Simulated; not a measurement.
## MnPt₃ (Pm-3m) under several functionals

Plane-wave DFT with scalar-relativistic PAW potentials. The same structure was relaxed (cell and atoms, symmetry kept) in separate runs at each level. Spin is collinear.

| level | cutoff (eV) | k mesh | V (Å³/atom) | a (Å) | B0 (GPa) | largest moment (μB) |
| --- | --- | --- | --- | --- | --- | --- |
| PBE+D3(BJ) | 420 | 12×12×12 | 14.674 | 3.886 | – | 3.74 |
| r2SCAN | 500 | 12×12×12 | 14.934 | 3.909 | 226 | 4.06 |
| PBE | 420 | 12×12×12 | 15.136 | 3.927 | 217 | 3.80 |

Problem. Where does PBEsol (420 eV, k mesh 12×12×12) fall?

Solution. V (Å³/atom) 14.524, a (Å) 3.873, B0 (GPa) 252, largest moment (μB) 3.70. Its volume is the smallest of the set. The usual order of volumes, PBEsol < PBE, holds here (14.524, 15.136 Å³/atom). As a rule PBEsol, built on the gradient expansion of slowly varying densities, lies between LDA and PBE; PBE's stronger gradient term for exchange weakens bonds. Adding D3 to PBE changes the volume by -3.1 %; the term is attractive, so it pulls cells in. In metals the pairwise form ignores screening by the conduction electrons and often pulls in too far. r2SCAN lies 1.3 % under PBE in volume. B0 goes from 251.7 to 217.2 GPa as the volume grows by 4.2 %; on one curve with B' = 5.2 the volume alone, B ∝ V^(−B'), would give 202.9 GPa, and the rest of the difference is the functional's own stiffness.

The state reached may not be the lowest one. Spin-orbit coupling is left out, which matters for the bands of heavy elements. Only parallel moments were tried here.

Cost: 25 of the runs behind this (inputs of 4 atoms) took 20 s to 5.4 min of wall time each (median 39 s), on 1 to 4 threads of various AMD EPYC, Arm Neoverse and Intel Xeon processors. Among them: PBEsol single point (7 runs), 20 to 29 s each on one thread; r2SCAN cell relaxation, 5.4 min on one thread. The times give a sense of scale, and aren't a controlled comparison. The hosts were shared, and the program was a development build.
